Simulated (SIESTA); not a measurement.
Runs of SIESTA 5.4.2 on SiO2. Symmetry: P4_2/mnm, No. 136, tetragonal system. Conventional cell: a = 4.233 Å, b = 4.233 Å, c = 2.693 Å, α = 90.00°, β = 90.00°, γ = 90.00°. Si (site symmetry mmm) is surrounded by 6 O at 1.78 to 1.84 Å. Around O (site symmetry m2m) lie 3 Si at 1.78 to 1.84 Å. The cell comes from a database or a generator and needn't be the stable form of this composition.

```tsv
level	potentials or basis	gap on the mesh (eV)	pressure (GPa)	largest force (eV/Å)
PBE	PseudoDojo 0.4 standard (PBE files), DZP (energy shift 0.003 Ry)	4.94	2.4	0.04
vdW-DF-cx	PseudoDojo 0.4 standard (PBE files), DZP (energy shift 0.003 Ry)	(b)	(a)	0.08
optB88-vdW	PseudoDojo 0.4 standard (PBE files), DZP (energy shift 0.003 Ry)	5.12	2.7	0.09
PBE	PseudoDojo 0.4 stringent (PBE files), DZP (energy shift 0.003 Ry)	4.94	3.1	0.06
```

Alike in all rows: task single point; no spin polarisation; cell as given; k mesh 6 × 6 × 10; smearing fermi-dirac 0.05 eV; grid cutoff 800 Ry; energy shift 0.003 Ry.

Question: Fill in the values left out.

Answer: (a) -1.1; (b) 4.98.

Caveats: the basis of atomic orbitals isn't converged, which shifts pressures, moduli and gaps; the potentials were made for another functional, which shifts forces and pressure (some runs).

A k mesh can miss the band edges.

Wall time of the runs with 6 atoms in the input: optB88-vdW single point, 2.1 min on one thread of Intel Xeon 6975P-C (Granite Rapids); vdW-DF-cx single point, 2.1 min on one thread of Intel Xeon 6975P-C (Granite Rapids); PBE single point (2 runs), 4.9 to 5 min each on one thread of Arm Neoverse N1. The times give a sense of scale, and aren't a controlled comparison. The hosts were shared with other jobs, which can slow a run.
